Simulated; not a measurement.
Input and command of a calculation (plane waves; scalar-relativistic PAW potentials unless the input names others):

```yaml
crystal:
  lattice:
    - [-2.5133692696, 2.5133692696, 3.6893906705]
    - [2.5133692696, -2.5133692696, 3.6893906705]
    - [2.5133692696, 2.5133692696, -3.6893906705]
  atoms:
    - { symbol: Si, position: [0.0, 0.0, 0.0] }
    - { symbol: Si, position: [0.75, 0.25, 0.5] }
    - { symbol: O, position: [0.9968516823, 0.625, 0.8718516823] }
    - { symbol: O, position: [0.375, 0.2468516823, 0.3718516823] }
    - { symbol: O, position: [0.7531483177, 0.125, 0.1281483177] }
    - { symbol: O, position: [0.875, 0.0031483177, 0.6281483177] }
basis:
  ecutwfc: "520 ev"
kpoints:
  mp_grid: { grid: [6, 6, 6] }
hamiltonian:
  xc: pbe
scf:
  occupations: { method: gaussian, width: 0.05 }
  max_iter: 50
output:
  forces: true
  eigenvalues: true
  stress: true
```

```bash
dft run input.yaml --threads 2 --pin off --max-ram 5120MiB --backend cpu --events-out ev --progress --plain --runs-dir out
```

What will the program do with this input?

The program refuses it, because of a cutoff in the wrong unit (basis.ecutwfc: 420 → "520 ev"). With the sound run's settings it is accepted.

Abridged log:
```
Error: YAML parse error: error: line 14 column 12: unknown unit factor `ev` — a unit is read by its exact case: `eV` is a unit here, `ev` is not
  --> <input>:14:12
   |
12 |     - { symbol: O, position: [0.875, 0.0031483177, 0.6281483177] }
13 | basis:
14 |   ecutwfc: "520 ev"
   |            ^ unknown unit factor `ev` — a unit is read by its exact case: `eV` is a unit here, `ev` is not
15 | kpoints:
16 |   mp_grid: { grid: [6, 6, 6] }
   |
```